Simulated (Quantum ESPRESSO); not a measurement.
A calculation with Quantum ESPRESSO 7.5 of CuPd (native input, structure typed inline):

The input pw.in:

```
&CONTROL
  calculation = 'scf'
  prefix = 'pwscf'
  outdir = './tmp'
  pseudo_dir = './pseudo'
  tprnfor = .true.
  tstress = .true.
  disk_io = 'low'
/
&SYSTEM
  ibrav = 0
  celldm(1) = 8
  nat = 2
  ntyp = 2
  ecutwfc = 56
  ecutrho = 448
  nbnd = 25
  occupations = 'smearing'
  smearing = 'fd'
  degauss = 0.00367493
/
&ELECTRONS
  conv_thr = 4d-10
  electron_maxstep = 120
  mixing_beta = 0.5
/
ATOMIC_SPECIES
Pd   106.4200 pd_pbesol_v1.4.uspp.F.UPF
Cu    63.5460 cu_pbesol_v1.2.uspp.F.UPF
CELL_PARAMETERS alat
  0.3199723491703   0.1847361219187   0.9965836381636
 -0.3199723491703   0.1847361219187   0.9965836381636
  0.0000000000000  -0.3694722438611   0.9965836381636
ATOMIC_POSITIONS crystal
Pd     0.5000000000    0.5000000000    0.5000000000
Cu     0.0000000000    0.0000000000    0.0000000000
K_POINTS automatic
11 11 11 0 0 0
```

The input pp_density.in:

```
&INPUTPP
  prefix = 'pwscf'
  outdir = './tmp'
  filplot = 'density.dat'
  plot_num = 0
/
&PLOT
  nfile = 1
  filepp(1) = 'density.dat'
  iflag = 3
  output_format = 6
  fileout = 'density.cube'
/
```

The input pp_potential.in:

```
&INPUTPP
  prefix = 'pwscf'
  outdir = './tmp'
  filplot = 'potential.dat'
  plot_num = 11
/
&PLOT
  nfile = 1
  filepp(1) = 'potential.dat'
  iflag = 3
  output_format = 6
  fileout = 'potential.cube'
/
```

Potentials or basis: GBRV 1.5 PBEsol.

Command:

```sh
$ OMP_NUM_THREADS=1 mpirun -n 2 pw.x -nk 2 -in pw.in > pw.out
$ OMP_NUM_THREADS=1 mpirun -n 1 pp.x -in pp_density.in > pp_density.out
$ OMP_NUM_THREADS=1 mpirun -n 1 pp.x -in pp_potential.in > pp_potential.out
```

The cell comes from a database or a generator and needn't be the stable form of this composition.

Problem. Write the same calculation in another form: ASE script, structure from a POSCAR.

Solution. As run:

Contents of run.py:

```python
import numpy as np
from ase.calculators.espresso import Espresso, EspressoProfile
from ase.io import read

atoms = read('POSCAR')

input_data = {
    'control': {'calculation': 'scf', 'prefix': 'pwscf', 'outdir': './tmp', 'tprnfor': True, 'tstress': True, 'disk_io': 'nowf'},
    'system': {'ecutwfc': 56.0, 'ecutrho': 448.0, 'nbnd': 25, 'occupations': 'smearing', 'smearing': 'fd', 'degauss': 0.00367493},
    'electrons': {'conv_thr': 4e-10, 'electron_maxstep': 120, 'mixing_beta': 0.5},
}
pseudopotentials = {'Pd': 'pd_pbesol_v1.4.uspp.F.UPF', 'Cu': 'cu_pbesol_v1.2.uspp.F.UPF'}
profile = EspressoProfile(command='mpirun -n 2 pw.x -nk 2', pseudo_dir='pseudo')
dft = Espresso(profile=profile, input_data=input_data, pseudopotentials=pseudopotentials, kpts=(11, 11, 11), koffset=(0, 0, 0))
atoms.calc = dft

print(f'energy {atoms.get_potential_energy():.8f} eV')
print('forces (eV/A)')
print(np.round(atoms.get_forces(), 6))
print('stress (eV/A^3, Voigt)')
print(np.round(atoms.get_stress(), 8))
print(f'Fermi level {dft.get_fermi_level():.4f} eV')
```

POSCAR

```
CuPd
1.0
    1.3545766024      0.7820651660      4.2189548006
   -1.3545766024      0.7820651660      4.2189548006
    0.0000000000     -1.5641303321      4.2189548006
Pd Cu
1 1
Direct
    0.5000000000      0.5000000000      0.5000000000
    0.0000000000      0.0000000000      0.0000000000
```

Potentials or basis: GBRV 1.5 PBEsol.

Run with:

```sh
$ OMP_NUM_THREADS=1 python run.py
```

Both were run:

|  | native input, structure typed inline | ASE script, structure from a POSCAR |
| --- | --- | --- |
| Pressure | -3.6 GPa | -3.6 GPa |
| Band gap on the k mesh | none (metal or under the smearing width) | none (metal or under the smearing width) |

Keys that steer only the numerical path or the files written may differ.

Two timed runs behind this (PBEsol single point; inputs of 2 atoms) took 2.2 min of wall time each, on 2 MPI ranks of Arm Neoverse V1. The hosts were shared with other jobs.
